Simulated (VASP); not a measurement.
Input of a VASP 6.6.1 run:

The input POSCAR:

```
AlAs
1.0
    0.0000000000      3.0489559733      3.0489559733
    3.0489559733      0.0000000000      3.0489559733
    3.0489559733      3.0489559733      0.0000000000
As Al
1 1
Direct
    0.7500000000      0.7500000000      0.7500000000
    0.0000000000      0.0000000000      0.0000000000
```

INCAR.step1

```
ALGO = Normal
EDIFF = 1E-5
ENCUT = 520
GGA = PE
ISIF = 2
ISMEAR = 0
LASPH = T
LCHARG = F
LREAL = F
LWAVE = T
NELM = 100
PREC = Accurate
SIGMA = 0.01
```

The input INCAR.step2:

```
AEXX = 0.1
ALGO = Normal
EDIFF = 1E-6
ENCUT = 520
HFRCUT = -1
ISIF = 2
ISMEAR = -5
ISTART = 1
LASPH = T
LCHARG = F
LHFCALC = T
LMIXTAU = T
LORBIT = 11
LREAL = F
LWAVE = F
METAGGA = R2SCAN
NEDOS = 2001
NELM = 100
PREC = Accurate
PRECFOCK = Normal
SIGMA = 0.01
```

The input KPOINTS:

```
k-points
0
Gamma
  4 4 4
```

Potentials or basis: VASP PAW PBE potentials, release 64 (As, Al).

The run is started by

```console
$ cat potpaw_PBE.64/As/POTCAR potpaw_PBE.64/Al/POTCAR > POTCAR
$ cp INCAR.step1 INCAR
$ mpirun -np 1 vasp_std > vasp.out
$ cp INCAR.step2 INCAR
$ mpirun -np 1 vasp_std > vasp.out
```

Task: Estimate the pressure.

Result: -10.8 GPa.

Task: What does it give for the band gap on the k mesh?

Result: 1.35 eV, direct.

States per cell in windows of 0.5 eV (zero at the valence-band top; states under -8 eV left out):
| from (eV) | total | As1_p | Al2_p | Al2_s | As1_s | As1_d | Al2_d |
| --- | --- | --- | --- | --- | --- | --- | --- |
| -8.0 | 0.00 | 0.00 | 0.00 | 0.00 | 0.00 | 0.00 | 0.00 |
| -7.5 | 0.00 | 0.00 | 0.00 | 0.00 | 0.00 | 0.00 | 0.00 |
| -7.0 | 0.00 | 0.00 | 0.00 | 0.00 | 0.00 | 0.00 | 0.00 |
| -6.5 | 0.00 | 0.00 | 0.00 | 0.00 | 0.00 | 0.00 | 0.00 |
| -6.0 | 0.00 | 0.00 | 0.00 | 0.00 | 0.00 | 0.00 | 0.00 |
| -5.5 | 0.01 | 0.00 | 0.00 | 0.00 | 0.00 | 0.00 | 0.00 |
| -5.0 | 1.11 | 0.18 | 0.01 | 0.21 | 0.03 | 0.00 | 0.00 |
| -4.5 | 0.41 | 0.07 | 0.01 | 0.07 | 0.02 | 0.00 | 0.00 |
| -4.0 | 0.24 | 0.04 | 0.00 | 0.04 | 0.01 | 0.00 | 0.00 |
| -3.5 | 0.14 | 0.03 | 0.00 | 0.02 | 0.01 | 0.00 | 0.00 |
| -3.0 | 0.06 | 0.01 | 0.00 | 0.00 | 0.00 | 0.00 | 0.00 |
| -2.5 | 1.10 | 0.30 | 0.07 | 0.01 | 0.01 | 0.00 | 0.00 |
| -2.0 | 0.85 | 0.26 | 0.06 | 0.01 | 0.00 | 0.00 | 0.00 |
| -1.5 | 1.14 | 0.37 | 0.08 | 0.00 | 0.00 | 0.00 | 0.00 |
| -1.0 | 0.78 | 0.27 | 0.05 | 0.00 | 0.00 | 0.00 | 0.00 |
| -0.5 | 0.16 | 0.06 | 0.01 | 0.00 | 0.00 | 0.00 | 0.00 |
| 0.0 | 0.00 | 0.00 | 0.00 | 0.00 | 0.00 | 0.00 | 0.00 |
| 0.5 | 0.00 | 0.00 | 0.00 | 0.00 | 0.00 | 0.00 | 0.00 |
| 1.0 | 0.00 | 0.00 | 0.00 | 0.00 | 0.00 | 0.00 | 0.00 |
| 1.5 | 0.01 | 0.00 | 0.00 | 0.00 | 0.00 | 0.00 | 0.00 |
| 2.0 | 0.06 | 0.00 | 0.00 | 0.01 | 0.01 | 0.00 | 0.00 |
| 2.5 | 0.42 | 0.02 | 0.02 | 0.05 | 0.03 | 0.01 | 0.00 |
| 3.0 | 0.91 | 0.06 | 0.05 | 0.09 | 0.05 | 0.02 | 0.00 |
| 3.5 | 0.47 | 0.04 | 0.02 | 0.03 | 0.02 | 0.01 | 0.00 |
| 4.0 | 0.25 | 0.03 | 0.01 | 0.02 | 0.01 | 0.01 | 0.00 |
| 4.5 | 0.35 | 0.05 | 0.03 | 0.03 | 0.01 | 0.01 | 0.00 |
| 5.0 | 0.84 | 0.12 | 0.07 | 0.05 | 0.02 | 0.02 | 0.00 |
| 5.5 | 1.13 | 0.15 | 0.11 | 0.05 | 0.02 | 0.04 | 0.00 |
| 6.0 | 1.06 | 0.08 | 0.15 | 0.01 | 0.03 | 0.04 | 0.00 |
| 6.5 | 1.27 | 0.15 | 0.15 | 0.02 | 0.02 | 0.05 | 0.00 |
| 7.0 | 0.73 | 0.09 | 0.08 | 0.01 | 0.00 | 0.03 | 0.00 |
| 7.5 | 0.30 | 0.04 | 0.04 | 0.00 | 0.00 | 0.01 | 0.00 |

Caveat: the k mesh is coarse (spacing up to 0.45 Å⁻¹), so the values aren't converged, least of all with exact exchange; the PAW data sets were made with another functional, which shifts forces and pressure a little.

Cost: the VASP run behind this (2 atoms in its input) took 2.2 min of wall time on one MPI rank of Intel Xeon Platinum 8488C (Sapphire Rapids). The host was shared, so the time is rough.
